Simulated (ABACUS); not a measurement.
BaFeO3:

```
Ba Fe O
1.0
     4.02000    0.00000    0.00000
     0.00000    4.02000    0.00000
     0.00000    0.00000    4.02000
Ba Fe O
1 1 3
Direct
  0.00000 0.00000 0.00000
  0.50000 0.50000 0.50000
  0.50000 0.00000 0.50000
  0.00000 0.50000 0.50000
  0.50000 0.50000 0.00000
```

- Program: ABACUS 3.10.1
- Task: single point
- Functional: PBEsol
- Potentials or basis: PseudoDojo NC SR 0.4.1 PBEsol standard
- Cutoff: 1225 eV
- Density cutoff: 4898 eV
- Basis: plane waves
- k mesh: 7 × 7 × 7
- Occupations: fermi-dirac, width 0.05 eV
- Spin: collinear spin, ferromagnetic start
- Starting moments: [0.0, 3.0, 0.0, 0.0, 0.0] μB

On this cell: pressure -11.8 GPa; largest force zero by symmetry; net moment 3.88 μB per cell; band gap on the k mesh none (metal or under the smearing width).

The same run follows on a disturbed copy (atoms moved at random, drawn with an rms of 0.05 Å):

```
CELL_PARAMETERS angstrom
4.02000 0.00000 0.00000
0.00000 4.02000 0.00000
0.00000 0.00000 4.02000
ATOMIC_POSITIONS crystal
Ba 0.99813 0.01616 0.99075
Fe 0.50052 0.50305 0.50818
O 0.51552 0.99378 0.51546
O 0.99902 0.49413 0.50012
O 0.50506 0.51190 0.98674
```

Question: What does the disturbed cell give?

Answer: The energy (extrapolated to zero smearing) moves by +9.5 meV/atom; pressure -11.0 GPa; largest force 0.599 eV/Å; net moment 3.89 μB per cell; band gap on the k mesh none (metal or under the smearing width).

Forces on the atoms (eV/Å):
```
Ba   0.114 -0.298  0.257
Fe   0.137  0.293  0.242
O   -0.350  0.144 -0.465
O    0.240  0.103 -0.167
O   -0.141 -0.242  0.133
```

Stress tensor (GPa, compression positive):
```
-11.36  -0.06   0.09
 -0.06 -11.11  -0.39
  0.09  -0.39 -10.39
```

Caveats: this release of the barium file is off; a cell with one magnetic atom can't hold antiferromagnetic order, which such compounds often take; semilocal functionals often make such compounds metallic where correlation or magnetic order opens a gap, which also shifts bond lengths.

Of two timed runs behind this (PBEsol single point; inputs of 5 atoms), the shorter took 19 s of wall time and the longer 3.2 min, on 4 MPI ranks of AMD EPYC 9R45 (Zen 5). Launch command: `OMP_NUM_THREADS=1 mpirun -np 4 abacus > log`. The hosts were shared, so the times are rough.
